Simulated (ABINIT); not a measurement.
Runs of ABINIT 10.8.3 (patched build) on SnS2 (Berndtite-2T). It takes space group P-3m1 (No. 164, trigonal). The conventional cell has a = 3.639 Å, b = 3.639 Å, c = 5.868 Å, α = 90.00°, β = 90.00°, γ = 120.00°. Sn (site symmetry -3m) has 6 S at 2.56 Å as nearest neighbours. S (site symmetry 3m) has 3 Sn at 2.56 Å as nearest neighbours. 

```csv
task,level,potentials or basis,k mesh,mesh quality,gap on the mesh (eV),largest force (eV/Å)
band structure,SOGGA,JTH PAW PBE v2.0 sp,8 × 8 × 5,not flagged,1.33,(a)
band structure,LDA,JTH PAW LDA v2.0 sp,8 × 8 × 5,not flagged,1.22,0.10
single point,LDA,JTH PAW LDA v2.0,3 × 3 × 2,coarse,1.69,(c)
band structure,WC,JTH PAW PBE v2.0,8 × 8 × 5,not flagged,1.37,0.13
band structure,LDA,JTH PAW LDA v2.0,8 × 8 × 5,not flagged,(b),-
```

Alike in all rows: no spin polarisation; cell as given; cutoff (eV) 544; smearing fermi-dirac 0.05 eV.

Q: Fill in the values left out.

A: (a) 0.14; (b) 1.28; (c) 0.09.

Caveats: some runs use coarse meshes; spin-orbit coupling is left out, which moves the levels of the heavy elements; an odd mesh through Γ misses points on the zone boundary, where band edges often lie (some runs); the PAW data sets were made with another functional, which shifts forces and pressure a little (some runs); this set keeps more shells in the core, which shifts pressures and gaps (some runs).

A k mesh can miss the band edges, and the runs leave out spin-orbit coupling on Sn.

The runs don't all hold the same shells in valence.

Runs at the PBE level aren't shown here.

Wall times with 3 atoms in the input: LDA single point, 7 s; SOGGA band structure, 84 s; LDA band structure (2 runs), 61 s to 2.1 min each; WC band structure, 1.7 min. They ran on one thread of Arm Neoverse V1 or Arm Neoverse V2. Launch command: `abinit run.abi > log 2>&1`. Each time covers all that its run computed. The hosts were shared, so the times are rough.
